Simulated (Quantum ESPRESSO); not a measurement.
# Pt3Rh4 in Quantum ESPRESSO: work function with PBE

Aim: the work function of Pt3Rh4 with PBE.

Program: Quantum ESPRESSO 7.5. These are calculated values, not measurements. Logs are shortened: lines on timing, memory, paths and dates and some standing lists are left out, and cuts for length are marked.

## (1) The slab as given

The cell holds a slab with vacuum, 7 atoms: a = 2.741 Å, b = 2.741 Å, c = 28.429 Å, α = 90.00°, β = 90.00°, γ = 120.00°.

## (2) Work function, PBE

pw.in reads:

```
&CONTROL
  calculation = 'scf'
  prefix = 'pwscf'
  outdir = './tmp'
  pseudo_dir = './pseudo'
  tprnfor = .true.
  disk_io = 'low'
/
&SYSTEM
  ibrav = 0
  celldm(1) = 8
  nat = 7
  ntyp = 2
  ecutwfc = 88
  nbnd = 78
  occupations = 'smearing'
  smearing = 'fd'
  degauss = 0.00367493
/
&ELECTRONS
  conv_thr = 7d-09
  electron_maxstep = 150
  mixing_beta = 0.3
  mixing_mode = 'local-TF'
/
ATOMIC_SPECIES
Rh   102.9055 Rh.upf
Pt   195.0840 Pt.upf
CELL_PARAMETERS alat
  0.6473543402624   0.0000000000000   0.0000000000000
 -0.3236771701387   0.5606253039217   0.0000000000000
  0.0000000000000   0.0000000000000   6.7153118735944
ATOMIC_POSITIONS crystal
Rh     0.3333333333    0.6666666667    0.2638177162
Pt     0.6666666667    0.3333333333    0.3425451441
Rh     0.0000000000    0.0000000000    0.4212725721
Pt     0.3333333333    0.6666666667    0.5000000000
Rh     0.6666666666    0.3333333333    0.5787274279
Pt     0.0000000000    0.0000000000    0.6574548559
Rh     0.3333333333    0.6666666666    0.7361822838
K_POINTS automatic
11 11 1 0 0 0
```

pp_density.in reads:

```
&INPUTPP
  prefix = 'pwscf'
  outdir = './tmp'
  filplot = 'density.dat'
  plot_num = 0
/
&PLOT
  nfile = 1
  filepp(1) = 'density.dat'
  iflag = 3
  output_format = 6
  fileout = 'density.cube'
/
```

pp_potential.in reads:

```
&INPUTPP
  prefix = 'pwscf'
  outdir = './tmp'
  filplot = 'potential.dat'
  plot_num = 11
/
&PLOT
  nfile = 1
  filepp(1) = 'potential.dat'
  iflag = 3
  output_format = 6
  fileout = 'potential.cube'
/
```

pp_elf.in reads:

```
&INPUTPP
  prefix = 'pwscf'
  outdir = './tmp'
  filplot = 'elf.dat'
  plot_num = 8
/
&PLOT
  nfile = 1
  filepp(1) = 'elf.dat'
  iflag = 3
  output_format = 6
  fileout = 'elf.cube'
/
```

Potentials or basis: PseudoDojo 0.4.1 SR PBE standard.

The run is started by

```console
> OMP_NUM_THREADS=1 mpirun -n 2 pw.x -nk 2 -in pw.in > pw.out
> OMP_NUM_THREADS=1 mpirun -n 1 pp.x -in pp_density.in > pp_density.out
> OMP_NUM_THREADS=1 mpirun -n 1 pp.x -in pp_potential.in > pp_potential.out
> OMP_NUM_THREADS=1 mpirun -n 1 pp.x -in pp_elf.in > pp_elf.out
```

pw.out:

```text
This program is part of the open-source Quantum ESPRESSO suite
     for quantum simulation of materials; please cite
[... 6 lines left out ...]
     using ibrav=0 with symmetry is DISCOURAGED, use correct ibrav instead

     K-points division:     npool     =       2
     Subspace diagonalization in iterative solution of the eigenvalue problem:
     a serial algorithm will be used

     G-vector sticks info
     --------------------
     sticks:   dense  smooth     PW     G-vecs:    dense   smooth      PW
     Sum         649     649    199               139245   139245   22247

     Using Slab Decomposition

     bravais-lattice index     =            0
     lattice parameter (alat)  =       8.0000  a.u.
     unit-cell volume          =    1247.8170 (a.u.)^3
     number of atoms/cell      =            7
     number of atomic types    =            2
     number of electrons       =       122.00
     number of Kohn-Sham states=           78
     kinetic-energy cutoff     =      88.0000  Ry
     charge density cutoff     =     352.0000  Ry
     scf convergence threshold =      7.0E-09
     mixing beta               =       0.3000
     number of iterations used =            8  local-TF  mixing
     Exchange-correlation= PBE
                           (   1   4   3   4   0   0   0)

     celldm(1)=   8.000000  celldm(2)=   0.000000  celldm(3)=   0.000000
     celldm(4)=   0.000000  celldm(5)=   0.000000  celldm(6)=   0.000000

     crystal axes: (cart. coord. in units of alat)
               a(1) = (   0.647354   0.000000   0.000000 )
               a(2) = (  -0.323677   0.560625   0.000000 )
               a(3) = (   0.000000   0.000000   6.715312 )

     reciprocal axes: (cart. coord. in units 2 pi/alat)
               b(1) = (  1.544749  0.891861 -0.000000 )
               b(2) = (  0.000000  1.783723  0.000000 )
               b(3) = (  0.000000 -0.000000  0.148913 )

     PseudoPot. # 1 for Rh read from file:
     Rh.upf
     Pseudo is Norm-conserving + core correction, Zval = 17.0
     Generated using ONCVPSP code by D. R. Hamann
     Using radial grid of 1568 points,  6 beta functions with:
                l(1) =   0
                l(2) =   0
                l(3) =   1
                l(4) =   1
                l(5) =   2
                l(6) =   2

     PseudoPot. # 2 for Pt read from file:
     Pt.upf
     Pseudo is Norm-conserving + core correction, Zval = 18.0
     Generated using ONCVPSP code by D. R. Hamann
     Using radial grid of 1374 points,  8 beta functions with:
                l(1) =   0
                l(2) =   0
                l(3) =   1
                l(4) =   1
                l(5) =   2
                l(6) =   2
                l(7) =   3
                l(8) =   3

     atomic species   valence    mass     pseudopotential
     Rh               17.00   102.90550     Rh( 1.00)
     Pt               18.00   195.08400     Pt( 1.00)

     12 Sym. Ops., with inversion, found ( 6 have fractional translation)

   Cartesian axes

     site n.     atom                  positions (alat units)
         1        Rh     tau(   1) = (  -0.0000000   0.3737502   1.7716182  )
         2        Pt     tau(   2) = (   0.3236772   0.1868751   2.3002975  )
         3        Rh     tau(   3) = (   0.0000000   0.0000000   2.8289767  )
         4        Pt     tau(   4) = (  -0.0000000   0.3737502   3.3576559  )
         5        Rh     tau(   5) = (   0.3236772   0.1868751   3.8863352  )
         6        Pt     tau(   6) = (   0.0000000   0.0000000   4.4150144  )
         7        Rh     tau(   7) = (  -0.0000000   0.3737502   4.9436936  )

     number of k points=    16  Fermi-Dirac smearing, width (Ry)=  0.0037
                       cart. coord. in units 2pi/alat
        k(    1) = (   0.0000000   0.0000000   0.0000000), wk =   0.0165289
        k(    2) = (   0.0000000   0.1621566   0.0000000), wk =   0.0991736
        k(    3) = (   0.0000000   0.3243132   0.0000000), wk =   0.0991736
        k(    4) = (   0.0000000   0.4864698   0.0000000), wk =   0.0991736
        k(    5) = (   0.0000000   0.6486264   0.0000000), wk =   0.0991736
        k(    6) = (   0.0000000   0.8107830   0.0000000), wk =   0.0991736
[... 8 lines left out ...]
        k(   15) = (   0.4212952   0.7297047   0.0000000), wk =   0.0991736
        k(   16) = (   0.4212952   0.8918613   0.0000000), wk =   0.0991736

     Dense  grid:   139245 G-vectors     FFT dimensions: (  36,  36, 324)

     Initial potential from superposition of free atoms

     starting charge     121.9970, renormalised to     122.0000

     negative rho (up, down):  1.723E-05 0.000E+00
     Starting wfcs are   70 randomized atomic wfcs +    8 random wfcs

     Self-consistent Calculation

     iteration #  1     ecut=    88.00 Ry     beta= 0.30
     Davidson diagonalization with overlap
     ethr =  1.00E-02,  avg # of iterations =  6.5

     negative rho (up, down):  6.528E-06 0.000E+00

     total energy              =   -1721.78021434 Ry
     estimated scf accuracy    <       2.30275755 Ry

     iteration #  2     ecut=    88.00 Ry     beta= 0.30
     Davidson diagonalization with overlap
     ethr =  1.89E-03,  avg # of iterations =  1.0

     negative rho (up, down):  6.649E-07 0.000E+00

     total energy              =   -1721.77360123 Ry
     estimated scf accuracy    <       0.48824432 Ry

     iteration #  3     ecut=    88.00 Ry     beta= 0.30
     Davidson diagonalization with overlap
     ethr =  4.00E-04,  avg # of iterations =  1.4

     total energy              =   -1721.73287561 Ry
     estimated scf accuracy    <       0.18097578 Ry

     iteration #  4     ecut=    88.00 Ry     beta= 0.30
     Davidson diagonalization with overlap
     ethr =  1.48E-04,  avg # of iterations =  2.9

     total energy              =   -1721.73341210 Ry
     estimated scf accuracy    <       0.06247197 Ry
[... 74 lines left out ...]
     total energy              =   -1721.73666991 Ry
     estimated scf accuracy    <       0.00000064 Ry

     iteration # 15     ecut=    88.00 Ry     beta= 0.30
     Davidson diagonalization with overlap
     ethr =  5.27E-10,  avg # of iterations =  3.6

     total energy              =   -1721.73667005 Ry
     estimated scf accuracy    <       0.00000004 Ry

     iteration # 16     ecut=    88.00 Ry     beta= 0.30
     Davidson diagonalization with overlap
     ethr =  3.40E-11,  avg # of iterations =  2.0

     total energy              =   -1721.73667011 Ry
     estimated scf accuracy    <       0.00000001 Ry

     iteration # 17     ecut=    88.00 Ry     beta= 0.30
     Davidson diagonalization with overlap
     ethr =  9.38E-12,  avg # of iterations =  1.9

     End of self-consistent calculation

          k = 0.0000 0.0000 0.0000 ( 17471 PWs)   bands (ev):

   -88.7729 -88.7642 -88.7642 -68.5378 -68.5377 -68.1160 -68.1160 -42.9328
   -42.9282 -42.9256 -42.7039 -42.7039 -42.6886 -42.6886 -42.6886 -42.6886
   -36.4204 -36.4113 -36.1735 -36.1735 -36.1733 -36.1733 -35.8515 -35.8515
   -35.8197 -35.8197 -35.8197 -35.8197   0.8321   1.2322   1.6242   3.6266
     3.8294   4.3980   4.4945   6.2529   6.2529   6.3589   6.3632   6.3632
     6.4446   6.4446   6.6424   6.7833   7.0645   7.0645   7.2041   7.3235
     7.3235   7.7723   7.7723   7.8375   7.8375   7.8516   8.6696   8.6696
     8.7891   8.7891   8.8432   8.8432   8.9696   9.5266   9.5266   9.9258
     9.9258  10.2829  10.2829  10.4242  10.4242  10.5431  10.8150  15.0884
    15.4532  16.4709  17.9768  18.2258  20.0693  20.3762

          k = 0.0000 0.1622 0.0000 ( 17473 PWs)   bands (ev):

   -88.7708 -88.7622 -88.7622 -68.5331 -68.5330 -68.1114 -68.1114 -42.9281
   -42.9239 -42.9216 -42.7369 -42.7216 -42.7216 -42.7119 -42.6967 -42.6967
   -36.4151 -36.4070 -36.2106 -36.2104 -36.1824 -36.1822 -35.8568 -35.8568
   -35.8466 -35.8465 -35.8286 -35.8286   1.1353   1.5332   1.9262   3.8500
     4.0461   4.6000   4.7159   6.0385   6.0656   6.1389   6.3923   6.4637
     6.5820   6.6708   6.6717   6.7859   6.8628   7.0013   7.1110   7.1772
     7.4426   7.5835   7.7511   7.8403   7.8713   8.0132   8.2330   8.5053
     8.5221   8.8022   8.8223   8.9354   9.0324   9.4162   9.4660   9.5441
     9.9272   9.9710  10.2836  10.4367  10.7529  11.6881  12.1715  15.3084
    15.6837  16.6587  18.1659  18.2637  20.2675  20.4892

          k = 0.0000 0.3243 0.0000 ( 17401 PWs)   bands (ev):

   -88.7653 -88.7566 -88.7566 -68.5206 -68.5206 -68.0989 -68.0989 -42.9156
   -42.9122 -42.9106 -42.8248 -42.8094 -42.8094 -42.7335 -42.7182 -42.7182
   -36.4011 -36.3953 -36.3098 -36.3090 -36.2064 -36.2061 -35.9554 -35.9554
   -35.8525 -35.8525 -35.8336 -35.8336   1.9596   2.3329   2.7055   4.3543
     4.5294   4.9548   5.0924   5.5585   5.6831   5.7770   5.9617   6.2538
     6.3570   6.6675   6.9697   6.9828   7.1613   7.1700   7.3072   7.4298
     7.4644   7.5619   7.6273   7.6918   7.8363   7.8571   8.2342   8.4983
     8.5379   8.7293   8.7600   8.9575   9.0983   9.1346   9.5546   9.7128
     9.9148  10.2860  10.4714  10.7120  11.8562  13.0714  13.9135  15.9488
    16.3752  17.1633  18.5051  18.7366  20.7926  20.9192
[... 146 lines left out ...]
   -88.7452 -88.7366 -88.7366 -68.4754 -68.4754 -68.0536 -68.0536 -43.0370
   -43.0213 -43.0212 -42.9121 -42.8966 -42.8966 -42.8715 -42.8699 -42.8698
   -36.5485 -36.5464 -36.4069 -36.4061 -36.3521 -36.3515 -36.1929 -36.1929
   -36.0523 -36.0522 -35.7864 -35.7864   4.3727   4.5619   4.7065   4.7130
     4.9857   5.0113   5.1605   5.2546   5.2770   5.6479   5.7442   5.7713
     5.9012   6.0280   6.3582   6.7639   7.1204   7.3972   7.7717   7.8091
     8.0177   8.0368   8.2389   8.3199   8.6047   8.6864   8.9365   8.9960
     9.2811   9.6883  10.1284  10.3166  10.4281  10.4703  10.6687  13.2576
    13.5238  14.0063  15.1190  15.9000  16.9378  17.0452  17.2403  17.6829
    18.2971  18.8434  18.9868  19.3284  19.9383  20.3901

          k = 0.4213 0.8919 0.0000 ( 17396 PWs)   bands (ev):

   -88.7439 -88.7353 -88.7353 -68.4723 -68.4723 -68.0505 -68.0505 -43.0269
   -43.0112 -43.0112 -42.9486 -42.9331 -42.9331 -42.8686 -42.8670 -42.8670
   -36.5370 -36.5351 -36.4481 -36.4472 -36.3491 -36.3483 -36.1815 -36.1815
   -36.0933 -36.0933 -35.7832 -35.7832   4.4383   4.7110   4.7405   4.8704
     4.9782   5.1787   5.2566   5.2612   5.3767   5.4754   5.6078   5.6676
     5.8174   6.1989   6.4726   6.8726   7.1851   7.4494   7.7494   7.7771
     8.1299   8.2068   8.2122   8.3297   8.6519   8.7366   8.9623   9.0365
     9.7576   9.8977  10.0088  10.0632  10.1839  10.3035  10.3330  14.7331
    14.9117  15.3581  15.6961  16.0841  16.3783  17.0819  17.4220  17.8109
    18.1392  18.6437  18.7241  18.8333  19.2932  20.3042

     the Fermi energy is    10.1447 ev

!    total energy              =   -1721.73667017 Ry
     estimated scf accuracy    <          4.3E-09 Ry
     smearing contrib. (-TS)   =      -0.00841622 Ry
     internal energy E=F+TS    =   -1721.72825395 Ry

     The total energy is F=E-TS. E is the sum of the following terms:
     one-electron contribution =  -15293.70859487 Ry
     hartree contribution      =    7677.55447771 Ry
     xc contribution           =    -293.83916968 Ry
     ewald contribution        =    6188.26503289 Ry

     convergence has been achieved in  17 iterations

     Forces acting on atoms (cartesian axes, Ry/au):

     atom    1 type  1   force =    -0.00000000    0.00000000   -0.00065713
     atom    2 type  2   force =     0.00000000    0.00000000   -0.00283371
     atom    3 type  1   force =     0.00000000   -0.00000000   -0.00605844
     atom    4 type  2   force =     0.00000000    0.00000000    0.00000000
     atom    5 type  1   force =     0.00000000    0.00000000    0.00605844
     atom    6 type  2   force =    -0.00000000   -0.00000000    0.00283371
     atom    7 type  1   force =    -0.00000000   -0.00000000    0.00065713

     Total force =     0.009504     Total SCF correction =     0.000697

=------------------------------------------------------------------------------=
   JOB DONE.
=------------------------------------------------------------------------------=
```

Run time: 7.8 min. Hardware: 2 MPI ranks of Arm Neoverse V1, shared host; peak memory 0.98 GiB.

What came out:

| Quantity | Value |
| --- | --- |
| Free energy | -23425.4208 eV |
| Largest force | 0.156 eV/Å |
| Band gap on the k mesh | none (metal or under the smearing width) |
| Work function of the upper face | 5.23 eV |
| Work function of the lower face | 5.23 eV |

Forces on the atoms (eV/Å):
```
Rh   0.000  0.000 -0.017
Pt   0.000  0.000 -0.073
Rh   0.000  0.000 -0.156
Pt   0.000  0.000  0.000
Rh   0.000  0.000  0.156
Pt   0.000  0.000  0.073
Rh   0.000  0.000  0.017
```

Levels at points of the mesh, in eV from the Fermi level:
```
           k point  band 57  band 58  band 59  band 60  band 61  band 62  band 63  band 64  band 65  band 66
(0.00, 0.00, 0.00)    -1.36    -1.36    -1.30    -1.30    -1.18    -0.62    -0.62    -0.22    -0.22     0.14
```
